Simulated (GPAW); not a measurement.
The system is InGaAs2.

```
In As Ga
1.0
     2.11442    1.22076    6.90051
    -2.11442    1.22076    6.90051
     0.00000   -2.44152    6.90051
In As Ga
1 2 1
Direct
  0.62486 0.62486 0.62486
  0.49560 0.49560 0.49560
  0.00475 0.00475 0.00475
  0.12479 0.12479 0.12479
```

The cell comes from a database or a generator and needn't be the stable form of this composition.

Base run:

| Item | Value |
| --- | --- |
| Program | GPAW 26.7.0 |
| Functional | PBEsol |
| Potentials or basis | PAW data sets generated in the run's folder for this functional |
| Cutoff | 450 eV |
| Basis | pw |
| k mesh | 6 × 6 × 6 |
| Occupations | fermi-dirac, width 0.05 eV |
| Spin | no spin polarisation |

Its results: band gap on the k mesh none (metal or under the smearing width); pressure -3.0 GPa; largest force 0.054 eV/Å.

Problem. The run is repeated on the same cell with these changes: functional from PBEsol to LDA; potentials or basis from PAW data sets generated in the run's folder for this functional to the program's PAW data sets (release 1.2.1) made for this functional. What comes out?

Solution. Band gap on the k mesh none (metal or under the smearing width); pressure -4.8 GPa; largest force 0.069 eV/Å.

Caveats: the cutoff is short for stress and forces, so pressures can be off by a GPa or more.

Not every run made on this cell is shown here.

Wall times with 4 atoms in the input: PBEsol single point, 68 s on one thread of Arm Neoverse V2; LDA single point, 76 s on one thread of Arm Neoverse V1. The times give a sense of scale, and aren't a controlled comparison. The hosts were shared with other jobs.
